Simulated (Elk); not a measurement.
Here is an Elk 11.2.3 (patched build) calculation.

The input elk.in:

```
tasks
  0
  21
  10

xctype
  20

rgkmax
  10.0

gmaxvr
  20.0

lmaxapw
  10

lmaxo
  10

nrmtscf
  1.5

nxlo
  2

lorbcnd
  .true.

nempty
  12

epspot
  1e-06

epsengy
  1e-05

maxscl
  120

stype
  3

swidth
  0.001837466

spinorb
  .true.

wplot
  200 100 1
  -0.6 0.5

plot1d
  9 80
  0.0 0.0 0.0
  0.0 0.0 0.5
  -0.4969406608 0.0 0.512346095
  -0.5 0.0 0.5
  -0.5 0.5 0.5
  -0.5030593392 0.5 0.487653905
  -0.5 0.5 0.0
  -0.5 0.0 0.0
  -0.5030593392 0.0 0.487653905

sppath
  './'

avec
  6.11964419343 0.00000000000 0.00000000000
  0.00000000000 6.08802354603 0.00000000000
  -0.15203768727 0.00000000000 12.17718498724

atoms
  1
  'Bi.in'
  2
  0.5442472500 0.0000000000 0.7495778900   0.000 0.000 0.000
  0.4557527500 0.0000000000 0.2504221100   0.000 0.000 0.000

ngridk
  5 5 3
```

The input Bi.in:

```
 'Bi'                                       : spsymb
 'bismuth'                                  : spname
  -83.0000                                  : spzn
   380947.9285                              : spmass
  0.219529E-06    2.8000    49.7254    700    : rminsp, rmt, rmaxsp, nrmt
  24                                        : nstsp
   1   0   1   2.00000  T                   : nsp, lsp, ksp, occsp, spcore
   2   0   1   2.00000  T
   2   1   1   2.00000  T
   2   1   2   4.00000  T
   3   0   1   2.00000  T
   3   1   1   2.00000  T
   3   1   2   4.00000  T
   3   2   2   4.00000  T
   3   2   3   6.00000  T
   4   0   1   2.00000  T
   4   1   1   2.00000  T
   4   1   2   4.00000  T
   4   2   2   4.00000  T
   4   2   3   6.00000  T
   4   3   3   6.00000  T
   4   3   4   8.00000  T
   5   0   1   2.00000  T
   5   1   1   2.00000  T
   5   1   2   4.00000  T
   5   2   2   4.00000  F
   5   2   3   6.00000  F
   6   0   1   2.00000  F
   6   1   1   1.00000  F
   6   1   2   2.00000  F
   1                                        : apword
    0.1500   0  F                           : apwe0, apwdm, apwve
   0                                        : nlx
   5                                        : nlorb
   0   2                                    : lorbl, lorbord
    0.1500   0  F                           : lorbe0, lorbdm, lorbve
    0.1500   1  F
   1   2                                    : lorbl, lorbord
    0.1500   0  F                           : lorbe0, lorbdm, lorbve
    0.1500   1  F
   2   2                                    : lorbl, lorbord
    0.1500   0  F                           : lorbe0, lorbdm, lorbve
    0.1500   1  F
   2   2                                    : lorbl, lorbord
    0.1500   0  F                           : lorbe0, lorbdm, lorbve
   -0.9498   0  T
   0   2                                    : lorbl, lorbord
    0.1500   0  F                           : lorbe0, lorbdm, lorbve
   -0.5393   0  T
```

Potentials or basis: APW+lo converged.

Run with:

```bash
$ OMP_NUM_THREADS=2 elk
```

(1) Predict the band gap along the path.

(2) Predict the density of states at the Fermi level.

Answers

(1) none (metal or under the smearing width).

(2) 1.44 states/eV per cell.

Caveat: the k mesh is coarse (spacing up to 0.39 Å⁻¹), so the values aren't converged; spin-orbit coupling enters by a second variation, which tends to give splittings of heavy p shells too low and no reliable volumes; some core charge leaks from the spheres.

Cost: the Elk run behind this (2 atoms in its input) needed 4.4 min on 2 threads of Arm Neoverse V1. The host was shared, so the time is rough.
